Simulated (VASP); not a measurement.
# FeBiO3 (R3c) in VASP: a series of runs

The runs below take FeBiO3 through single point, with LDA.

Program: VASP 6.6.1. These are calculated values, not measurements. Logs are shortened: lines on timing, memory, paths and dates and some standing lists are left out, and cuts for length are marked.

### 1 The cell of the first run

The structure is trigonal, space group R3c (No. 161). Conventional cell: a = 5.588 Å, b = 5.588 Å, c = 13.867 Å, α = 90.00°, β = 90.00°, γ = 120.00°. Within 2.6 Å of Fe (site symmetry 3) lie 6 O at 1.94 to 2.12 Å. Bi (site symmetry 3) has 6 O at 2.31 to 2.52 Å and 1 Fe at 3.07 Å within 3.1 Å. O (site symmetry 1) has 2 Fe at 1.94 to 2.12 Å and 2 Bi at 2.31 to 2.52 Å within 2.6 Å. O (site symmetry 1) has 2 Fe at 1.94 to 2.12 Å and 2 Bi at 2.31 to 2.52 Å within 2.6 Å. Within 2.6 Å of O (site symmetry 1) lie 2 Fe at 1.94 to 2.12 Å and 2 Bi at 2.31 to 2.52 Å.

### 2 Single point, LDA, collinear spin, antiferromagnetic start

Contents of INCAR:

```
ALGO = Normal ; EDIFF = 1E-6
ENCUT = 520 ; GGA = CA
ISIF = 2 ; ISMEAR = -1
ISPIN = 2 ; KPAR = 4
LASPH = True ; LCHARG = True
LMAXMIX = 4 ; LORBIT = 11
LREAL = Auto ; LVHAR = True
LWAVE = False ; MAGMOM = 4 -4 -4 4 0 0 0 0 0 0 0 0 0 0 0 0 0 0 0 0
NBANDS = 102 ; NELM = 150
PREC = Accurate ; SIGMA = 0.05
```

Contents of KPOINTS:

```
k-points
0
Gamma
  5 5 4
```

Contents of POSCAR:

```
FeBiO3
1.0
   -2.7938000000      4.8390035460      0.0000000000
    2.7938000000      1.6130011820      4.6223333330
    5.5876000000      3.2260023640     -4.6223333330
Fe Bi O
4 4 12
Direct
    0.0000000000      0.4424000000      0.7788000000
    0.5000000000      0.9424000000      0.2788000000
    0.0000000000      0.4424000000      0.2788000000
    0.5000000000      0.9424000000      0.7788000000
    0.0000000000      0.0000000000      0.0000000000
    0.5000000000      0.5000000000      0.5000000000
    0.0000000000      0.0000000000      0.5000000000
    0.5000000000      0.5000000000      0.0000000000
    0.7905000000      0.1301000000      0.2672000000
    0.2905000000      0.6301000000      0.7672000000
    0.9370000000      0.4026000000      0.5397000000
    0.4370000000      0.9026000000      0.0397000000
    0.2725000000      0.1931000000      0.3302000000
    0.7725000000      0.6931000000      0.8302000000
    0.5630000000      0.9026000000      0.5397000000
    0.0630000000      0.4026000000      0.0397000000
    0.2275000000      0.6931000000      0.3302000000
    0.7275000000      0.1931000000      0.8302000000
    0.2095000000      0.1301000000      0.7672000000
    0.7095000000      0.6301000000      0.2672000000
```

Potentials or basis: VASP PAW LDA potentials, release 64 (Fe, Bi_d, O).

Launch:

```console
$ cat potpaw_LDA.64/Fe/POTCAR potpaw_LDA.64/Bi_d/POTCAR potpaw_LDA.64/O/POTCAR > POTCAR
$ mpirun -np 4 vasp_std > vasp.out
```

OUTCAR:

```text
EDIFF = 1E-6
   ENCUT = 520
   GGA = CA
   ISIF = 2
   ISMEAR = -1
   ISPIN = 2
   LASPH = True
   LORBIT = 11
   LREAL = Auto
   NELM = 150
   PREC = Accurate

 ion  position               nearest neighbor table
   1  0.000  0.442  0.779-  10 1.94  11 1.94  14 1.94  18 2.12  16 2.12  19 2.12   5 3.07   8 3.31
                             7 3.31   8 3.31
   2  0.500  0.942  0.279-   9 1.94  12 1.94  13 1.94  17 2.12  15 2.12  20 2.12   6 3.07   7 3.31
                             8 3.31   7 3.31
   3  0.000  0.442  0.279-  17 1.94  20 1.94  16 1.94   9 2.12  13 2.12  11 2.12   7 3.07   6 3.31
                             5 3.31   6 3.31
   4  0.500  0.942  0.779-  18 1.94  19 1.94  15 1.94  10 2.12  14 2.12  12 2.12   8 3.07   5 3.31
                             6 3.31   5 3.31
   5  0.000  0.000  0.000-  18 2.31  16 2.31  19 2.31  14 2.52  12 2.52   9 2.52   1 3.07   4 3.31
                             3 3.31   4 3.31
   6  0.500  0.500  0.500-  17 2.31  15 2.31  20 2.31  13 2.52  11 2.52  10 2.52   2 3.07   3 3.31
                             4 3.31   3 3.31
   7  0.000  0.000  0.500-   9 2.31  13 2.31  11 2.31  15 2.52  19 2.52  17 2.52   3 3.07   2 3.31
                             1 3.31   2 3.31
   8  0.500  0.500  0.000-  10 2.31  14 2.31  12 2.31  16 2.52  20 2.52  18 2.52   4 3.07   1 3.31
                             2 3.31   1 3.31
   9  0.791  0.130  0.267-   2 1.94   3 2.12   7 2.31   5 2.52
  10  0.291  0.630  0.767-   1 1.94   4 2.12   8 2.31   6 2.52
  11  0.937  0.403  0.540-   1 1.94   3 2.12   7 2.31   6 2.52
  12  0.437  0.903  0.040-   2 1.94   4 2.12   8 2.31   5 2.52
  13  0.273  0.193  0.330-   2 1.94   3 2.12   7 2.31   6 2.52
  14  0.773  0.693  0.830-   1 1.94   4 2.12   8 2.31   5 2.52
  15  0.563  0.903  0.540-   4 1.94   2 2.12   6 2.31   7 2.52
  16  0.063  0.403  0.040-   3 1.94   1 2.12   5 2.31   8 2.52
  17  0.227  0.693  0.330-   3 1.94   2 2.12   6 2.31   7 2.52
  18  0.727  0.193  0.830-   4 1.94   1 2.12   5 2.31   8 2.52
  19  0.209  0.130  0.767-   4 1.94   1 2.12   5 2.31   7 2.52
  20  0.709  0.630  0.267-   3 1.94   2 2.12   6 2.31   8 2.52

  LATTYP: Found a simple monoclinic cell.
 ALAT       =     5.6367594143
 B/A-ratio  =     0.9912787808
 C/A-ratio  =     1.4080602335
 COS(beta)  =    -0.0123335482

  Lattice vectors:

 A1 = (   2.7938000000,   1.6130011820,   4.6223333330)
 A2 = (   2.7938000000,  -4.8390035460,   0.0000000000)
 A3 = (   5.5876000000,   3.2260023640,  -4.6223333330)

Analysis of symmetry for initial positions (statically):
=====================================================================
 Subroutine PRICEL returns following result:

  LATTYP: Found a trigonal (rhomboedric) cell.
 ALAT       =     5.6367594143
 COS(alpha) =     0.5086831893
[... 12 lines left out ...]
 Subroutine GETGRP returns: Found  2 space group operations
 (whereof  1 operations were pure point group operations)
 out of a pool of  4 trial point group operations.

The static configuration has the point symmetry C_1 .
 The point group associated with its full space group is C_1h.

Analysis of symmetry for dynamics (positions and initial velocities):
=====================================================================
 Subroutine PRICEL returns following result:

  LATTYP: Found a trigonal (rhomboedric) cell.
 ALAT       =     5.6367594143
 COS(alpha) =     0.5086831893
[... 12 lines left out ...]
 Subroutine GETGRP returns: Found  2 space group operations
 (whereof  1 operations were pure point group operations)
 out of a pool of  4 trial point group operations.

The dynamic configuration has the point symmetry C_1 .
 The point group associated with its full space group is C_1h.

Analysis of structural, dynamic, and magnetic symmetry:
=====================================================================
 Subroutine PRICEL returns following result:

  LATTYP: Found a trigonal (rhomboedric) cell.
 ALAT       =     5.6367594143
 COS(alpha) =     0.5086831893
[... 12 lines left out ...]
 Subroutine GETGRP returns: Found  2 space group operations
 (whereof  1 operations were pure point group operations)
 out of a pool of  4 trial point group operations.

The overall configuration has the point symmetry C_1 .
 The point group associated with its full space group is C_1h.

[... 100 lines left out ...]
   dimension x,y,z NGXF=    84 NGYF=   84 NGZF=  120
   ions per type =               4   4  12
   NGX,Y,Z   is equivalent  to a cutoff of  12.50, 12.39, 12.57 a.u.
   NGXF,Y,Z  is equivalent  to a cutoff of  24.99, 24.77, 25.14 a.u.
 SYSTEM =  unknown system
   PREC   = accura    normal or accurate (medium, high low for compatibility)
   ISTART =      0    job   : 0-new  1-cont  2-samecut
   ICHARG =      2    charge: 1-file 2-atom 10-const
   ISPIN  =      2    spin polarized calculation?
   LNONCOLLINEAR =      F non collinear calculations
   LSORBIT =      F    spin-orbit coupling
   LASPH  =      T    aspherical Exc in radial PAW
   ENCUT  =  520.0 eV  38.22 Ry    6.18 a.u.  10.39 10.48 14.76*2*pi/ulx,y,z
   NELM   =    150;   NELMIN=  2; NELMDL= -5     # of ELM steps
   EDIFF  = 0.1E-05   stopping-criterion for ELM
   LREAL  =      T    real-space projection
   EDIFFG = 0.1E-04   stopping-criterion for IOM
   NSW    =      0    number of steps for IOM
   IBRION =     -1    ionic relax: 0-MD 1-quasi-New 2-CG
   NFREE  =      0    steps in history (QN), initial steepest desc. (CG)
   ISIF   =      2    stress and relaxation
   ISYM   =      2    0-nonsym 1-usesym 2-fastsym
   POTIM  = 0.5000    time-step for ionic-motion
   TEBEG  =    0.0;   TEEND  =   0.0 temperature during run
   PSTRESS=    0.0 pullay stress
   NELECT =     164.0000    total number of electrons
   NUPDOWN=      -1.0000    fix difference up-down
   EMIN   =  10.00;   EMAX   =-10.00  energy-range for DOS
   EFERMI =   0.00;   METHOD = LEGACY
   ISMEAR =    -1;   SIGMA  =   0.05  broadening in eV -4-tet -1-fermi 0-gaus
   EFERMI_NEDOS =   21; number of points for ismear=-14 and -15
   IALGO  =     38    algorithm
   IMIX   =      4    mixing-type and parameters
     AMIX     =   0.40;   BMIX     =  1.00
     AMIX_MAG =   1.60;   BMIX_MAG =  1.00
  volume/ion in A,a.u.               =      12.50        84.34
  Fermi-wavevector in a.u.,A,eV,Ry     =   1.422543  2.688216 27.533123  2.023627
  Thomas-Fermi vector in A             =   2.543235
   LORBIT       =     11    0 simple, 1 ext, 2 COOP (PROOUT), +10 PAW based schemes
   GGA     = CA    functional components
   LHFCALC =     F    Hartree Fock is set to
   AEXX    =    0.0000 exact exchange contribution
   IVDW    =     0    specifies the selected vdW correction
   LEPSILON=     F    determine dielectric tensor
   LRPA    =     F    only Hartree local field effects (RPA)
 spin polarized calculation
  energy-cutoff  :      520.00
  volume of cell :      249.96
 maximum number of plane-waves:      6755
 NGX is ok and might be reduce to    42
   NGX = 21   NGY = 21   NGZ = 29

 number of electron     164.0000034 magnetization       0.0000000

 number of electron     164.0000034 magnetization      -0.0000000

 Free energy of the ion-electron system (eV)
  ---------------------------------------------------
  ext. energy  EPLUGINS =         0.00000000
  ---------------------------------------------------
  free energy    TOTEN  =      -147.08043908 eV

  energy without entropy =     -146.98566691  energy(sigma->0) =     -147.03305300

 E-fermi :   6.4511     XC(G=0): -11.8184

 val. band max:        6.4428999394   @ k =  -0.0000   0.4000   0.5000
 cond. band min:       6.4529966586   @ k =   0.2000   0.4000   0.2500
 fundamental gap:      0.0100967192
 Fermi energy:         6.4510601574

 spin component 1

 k-point     1 :       0.0000    0.0000    0.0000
  band No.  band energies     occupation
      1     -17.0047      1.00000
      2     -17.0025      1.00000
      3     -17.0004      1.00000
      4     -16.9521      1.00000
      5     -16.9260      1.00000
      6     -16.9250      1.00000
[... 2317 lines left out ...]
     93       8.8625      0.00000
     94       8.9120      0.00000

 [... further k-points ...]

 spin component 2

 k-point     1 :       0.0000    0.0000    0.0000
  band No.  band energies     occupation
      1     -17.0047      1.00000
      2     -17.0025      1.00000
      3     -17.0004      1.00000
      4     -16.9521      1.00000
      5     -16.9260      1.00000
      6     -16.9250      1.00000
[... 2317 lines left out ...]
     93       8.8625      0.00000
     94       8.9120      0.00000

 [... further k-points ...]

 [bands above 94 left out]

------------------------ aborting loop because EDIFF is reached ----------------------------------------

  FORCE on cell =-STRESS in cart. coord.  units (eV):
  Direction    XX          YY          ZZ          XY          YZ          ZX
  --------------------------------------------------------------------------------------
  -------------------------------------------------------------------------------------
  Total      -17.5789615    -17.9518834    -15.8237336      0.3229598     -0.0170241     -0.0294866
  in kB     -112.6759667   -115.0662860   -101.4254727      2.0700772     -0.1091196     -0.1890004
  external PRESSURE =    -109.7225751 kB  Pullay stress =       0.0000000 kB

 VOLUME and BASIS-vectors are now :
 -----------------------------------------------------------------------------
  energy-cutoff  :      520.00
  volume of cell :      249.96
      direct lattice vectors                 reciprocal lattice vectors
    -2.793800000  4.839003546  0.000000000    -0.089483857  0.154990587  0.000000000
     2.793800000  1.613001182  4.622333333     0.089483857  0.051663529  0.144227302
     5.587600000  3.226002364 -4.622333333     0.089483857  0.051663529 -0.072113651

 POSITION                                       TOTAL-FORCE (eV/Angst)
 -----------------------------------------------------------------------------------
      5.58760      3.22600     -1.55495         0.157903      0.076351     -0.142257
      2.79380      4.83900      3.06738         0.157903      0.076351     -0.142257
      2.79380      1.61300      0.75621         0.145074      0.098572     -0.142257
      5.58760      6.45200      0.75621         0.145074      0.098572     -0.142257
      0.00000      0.00000      0.00000        -0.009373      0.004121      0.300158
      2.79380      4.83900      0.00000        -0.009373      0.004121      0.300158
[... 12 lines left out ...]
      4.06498      3.69861     -2.94489         0.103816     -0.068544      0.050094
      1.27118      5.31161      1.67744         0.103816     -0.068544      0.050094
 -----------------------------------------------------------------------------------
    total drift:                               -0.011858     -0.006846     -0.013720

  FREE ENERGIE OF THE ION-ELECTRON SYSTEM (eV)
  ---------------------------------------------------
  free  energy   TOTEN  =      -147.0804390832 eV

  energy  without entropy=     -146.9856669092  energy(sigma->0) =     -147.03305300

 total charge

# of ion       s       p       d       tot
------------------------------------------
    1        0.373   0.531   6.038   6.943
    2        0.373   0.531   6.038   6.943
    3        0.373   0.531   6.038   6.943
    4        0.373   0.531   6.038   6.943
    5        1.643   0.855  10.013  12.511
    6        1.643   0.855  10.013  12.511
[... 12 lines left out ...]
   19        1.563   3.371   0.000   4.935
   20        1.563   3.371   0.000   4.935
--------------------------------------------------
tot         26.845  45.967  64.207 137.018

 magnetization (x)

# of ion       s       p       d       tot
------------------------------------------
    1        0.014   0.024   3.155   3.193
    2       -0.014  -0.024  -3.155  -3.193
    3       -0.014  -0.024  -3.155  -3.193
    4        0.014   0.024   3.155   3.193
    5        0.001   0.008   0.000   0.008
    6       -0.001  -0.008  -0.000  -0.008
[... 12 lines left out ...]
   19        0.011   0.094   0.000   0.104
   20       -0.011  -0.094   0.000  -0.104
--------------------------------------------------
tot          0.000   0.000  -0.000  -0.000
```

It took 9.1 min on 4 MPI ranks of Intel Xeon 6975P-C (Granite Rapids), shared host; peak memory 0.97 GiB.

Results:

| Item | Value |
| --- | --- |
| Free energy | -147.0804 eV |
| Pressure | -11.0 GPa |
| Largest force | 0.456 eV/Å |
| Net moment | 0.00 μB per cell |
| Site moments | Fe +3.19, -3.19; Bi +0.01, -0.01; O -0.10, +0.10, +0.05, -0.05 μB |
| Valence electrons inside the program's atomic spheres | Fe 6.94; Bi 12.51; O 4.93 |

Forces on the atoms (eV/Å):
```
Fe   0.158  0.076 -0.142
Fe   0.158  0.076 -0.142
Fe   0.145  0.099 -0.142
Fe   0.145  0.099 -0.142
Bi  -0.009  0.004  0.300
Bi  -0.009  0.004  0.300
Bi  -0.001 -0.010  0.300
Bi  -0.001 -0.010  0.300
O   -0.007  0.124  0.050
O   -0.007  0.124  0.050
O   -0.269 -0.259 -0.261
O   -0.269 -0.259 -0.261
O    0.161 -0.002  0.053
O    0.161 -0.002  0.053
O   -0.359 -0.104 -0.261
O   -0.359 -0.104 -0.261
O    0.079  0.140  0.053
O    0.079  0.140  0.053
O    0.104 -0.069  0.050
O    0.104 -0.069  0.050
```

Levels at points of the mesh, in eV from the Fermi level:
Spin up:
```csv
k point,band 78,band 79,band 80,band 81,band 82,band 83,band 84,band 85,band 86,band 87
"(0.00, 0.00, 0.00)",-1.71,-1.40,-1.14,-0.71,-0.27,0.14,0.19,0.33,0.39,0.46
"(0.00, 0.00, 0.50)",-1.76,-1.42,-0.82,-0.24,-0.12,0.11,0.23,0.33,0.36,0.50
```
Spin down:
```
           k point  band 78  band 79  band 80  band 81  band 82  band 83  band 84  band 85  band 86  band 87
(0.00, 0.00, 0.00)    -1.71    -1.40    -1.14    -0.71    -0.27     0.14     0.19     0.33     0.39     0.46
(0.00, 0.00, 0.50)    -1.76    -1.42    -0.82    -0.24    -0.12     0.11     0.23     0.33     0.36     0.50
```

Caveat: spin-orbit coupling is left out, which moves the levels of the heavy elements; semilocal functionals often make such compounds metallic where correlation or magnetic order opens a gap, which also shifts bond lengths.

### 3 Single point, LDA, collinear spin, antiferromagnetic start

Contents of INCAR:

```
PREC = Accurate
ENCUT = 520
EDIFF = 1E-7
ISMEAR = -1
SIGMA = 0.05
LREAL = F
LASPH = T
NELM = 150
ALGO = Normal
ISIF = 2
LWAVE = F
LCHARG = F
ISPIN = 2
MAGMOM = 4 -4 0 0 0 0 0 0 0 0
LORBIT = 11
LMAXMIX = 4
NBANDS = 56
```

Contents of KPOINTS:

```
regular mesh
0
Gamma
  6 6 6
```

Contents of POSCAR:

```
FeBiO3
1.0
   -2.7938000000      4.8390035460      0.0000000000
   -5.5876000000      0.0000000000      0.0000000000
   -2.7938000000      1.6130011820      4.6223333330
Fe Bi O
2 2 6
Direct
    0.7788000000      0.7788000000      0.6636000000
    0.2788000000      0.2788000000      0.1636000000
    0.0000000000      0.0000000000      0.0000000000
    0.5000000000      0.5000000000      0.5000000000
    0.0577000000      0.6027000000      0.8629000000
    0.4767000000      0.0577000000      0.8629000000
    0.6027000000      0.4767000000      0.8629000000
    0.1027000000      0.5577000000      0.3629000000
    0.5577000000      0.9767000000      0.3629000000
    0.9767000000      0.1027000000      0.3629000000
```

Potentials or basis: VASP PAW LDA potentials, release 64 (Fe, Bi_d, O).

Launch:

```console
$ cat potpaw_LDA.64/Fe/POTCAR potpaw_LDA.64/Bi_d/POTCAR potpaw_LDA.64/O/POTCAR > POTCAR
$ mpirun -np 1 vasp_std > vasp.out
```

Run time: 6.2 min. Hardware: 1 thread of Intel Xeon 6975P-C (Granite Rapids), shared host; peak memory 0.44 GiB.

Results (log left out):

* Free energy: -73.8762 eV
* Pressure: -9.6 GPa
* Largest force: 0.437 eV/Å
* Band gap on the k mesh: 0.58 eV, indirect (least direct gap 0.59 eV)
* Net moment: 0.00 μB per cell
* Site moments: Fe +3.48, -3.48; Bi -0.00, +0.00; O +0.06, -0.06 μB
* Valence electrons inside the program's atomic spheres: Fe 6.92; Bi 12.51; O 4.94

Forces in eV/Å, atoms in the order of the input:
```
Fe   0.000  0.000  0.437
Fe   0.000  0.000  0.437
Bi   0.000  0.000  0.359
Bi   0.000  0.000  0.359
O   -0.141  0.280 -0.265
O   -0.172 -0.262 -0.265
O    0.313 -0.018 -0.265
O   -0.313 -0.018 -0.265
O    0.141  0.280 -0.265
O    0.172 -0.262 -0.265
```

Stress tensor (GPa, compression positive):
```
-10.06   0.00   0.00
  0.00 -10.06   0.00
  0.00   0.00  -8.81
```

Levels at points of the mesh, in eV from the valence-band top:
Spin up:
```tsv
k point	band 38	band 39	band 40	band 41	band 42	band 43	band 44	band 45
(0.00, 0.00, 0.00)	-1.76	-1.30	-0.58	-0.58	0.61	0.61	0.62	2.82
(0.50, 0.00, 0.00)	-1.61	-1.18	-0.36	-0.11	0.67	0.78	1.07	2.15
(0.50, 0.50, 0.00)	-1.48	-1.39	-0.68	-0.53	0.67	0.84	0.96	1.52
(0.00, 0.00, 0.50)	-1.61	-0.91	-0.01	-0.01	0.58	0.77	0.77	2.33
```
Spin down:
```csv
k point,band 37,band 38,band 39,band 40,band 41,band 42,band 43,band 44,band 45,band 46
"(0.00, 0.00, 0.00)",-1.76,-1.76,-1.30,-0.58,-0.58,0.61,0.61,0.62,2.82,2.82
"(0.50, 0.00, 0.00)",-1.98,-1.61,-1.18,-0.36,-0.11,0.67,0.78,1.07,2.15,2.30
"(0.50, 0.50, 0.00)",-1.72,-1.48,-1.39,-0.68,-0.53,0.67,0.84,0.96,1.52,2.42
"(0.00, 0.00, 0.50)",-2.09,-1.61,-0.91,-0.01,-0.01,0.58,0.77,0.77,2.33,2.33
```

Caveat: spin-orbit coupling is left out, which moves the levels of the heavy elements.
